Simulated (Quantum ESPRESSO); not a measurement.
The system is Ta2O5.

```
Ta O
1.0
     3.67700    0.00000    0.00000
     0.00000    3.89700    0.00000
     0.00000    0.00000    6.21700
Ta O
2 5
Direct
  0.00000 0.00000 0.00000
  0.50000 0.00000 0.50000
  0.00000 0.50000 0.00000
  0.50000 0.00000 0.00000
  0.50000 0.50000 0.50000
  0.00000 0.00000 0.68100
  0.00000 0.00000 0.31900
```

Base run:

| Quantity | Value |
| --- | --- |
| Program | Quantum ESPRESSO 7.5 |
| Functional | LDA |
| Potentials or basis | GBRV 1.5 LDA |
| Cutoff | 762 eV |
| Density cutoff | 6095 eV |
| k mesh | 7 × 7 × 5 |
| Occupations | fermi-dirac, width 0.05 eV |
| Spin | no spin polarisation |

Its results: band gap on the k mesh 0.29 eV, indirect (least direct gap 0.43 eV); pressure -1.5 GPa; largest force 0.812 eV/Å.

Task: The run is repeated on the same cell with these changes: functional from LDA to PBEsol; potentials or basis from GBRV 1.5 LDA to GBRV 1.5 PBEsol. What comes out?

Result: Band gap on the k mesh 0.33 eV, indirect (least direct gap 0.49 eV); pressure 3.4 GPa; largest force 0.860 eV/Å.

Caveats: spin-orbit coupling is left out, which moves the levels of the heavy elements; the mesh misses the band edges, which the band path finds closer together.

Not every run made on this cell is shown here.

Wall times with 7 atoms in the input: PBEsol band structure, 1.8 min on 2 MPI ranks of Intel Xeon 6975P-C (Granite Rapids); LDA band structure, 2.8 min on 2 MPI ranks of Arm Neoverse V2. This isn't a like-for-like benchmark. The hosts were shared with other jobs.
